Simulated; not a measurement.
**TlI across functionals**

```xyz
2
Lattice="4.1980 0.0000 0.0000 0.0000 4.1980 0.0000 0.0000 0.0000 4.1980" Properties=species:S:1:pos:R:3 pbc="T T T"
Tl    0.0000    0.0000    0.0000
I     2.0990    2.0990    2.0990
```

Atom numbers follow the list: Tl1, I2.

The cell is COD entry 9008795, as deposited and not checked against the literature; nothing was relaxed.

No spin–orbit coupling, which matters for the heavy atoms here.

One fixed cell is solved with several functionals by all-electron LAPW, scalar-relativistically. A positive pressure means that the functional wants a larger cell.

Numerical set-up: a Γ-centred 6×6×6 k mesh, Fermi–Dirac smearing of 0.03 eV, basis error target 0.5 meV/atom, no spin polarisation.

**Question.** Order the settings by the pressure that they give at this fixed cell, lowest first.
A. r²SCAN
B. LDA
C. PBEsol
D. PBE

**Answer.** B (-2.13 GPa), C (-0.89 GPa), A (0.73 GPa), D (1.21 GPa).

```csv
setting,P (GPa),gap over the k mesh and a high-symmetry path (eV),"lowest level at Γ above −25 eV, from the valence-band top or, without a gap, the Fermi level (eV)"
PBE,1.21,1.62,-11.79
LDA,-2.13,1.47,-11.87
PBEsol,-0.89,1.52,-11.83
r²SCAN,0.73,1.96,-12.13
```

Timing: 4 timed runs behind this (inputs of 2 atoms) took 7.9 to 26 s of wall time each, on one thread of Arm Neoverse V1 or Intel Xeon Platinum 8488C (Sapphire Rapids). Launch command: `dft run input.yaml --threads 1 --pin off --max-ram 2048MiB --backend cpu --events-out ev --progress --plain --runs-dir out`. The hosts were shared with other jobs. The program was a development build.
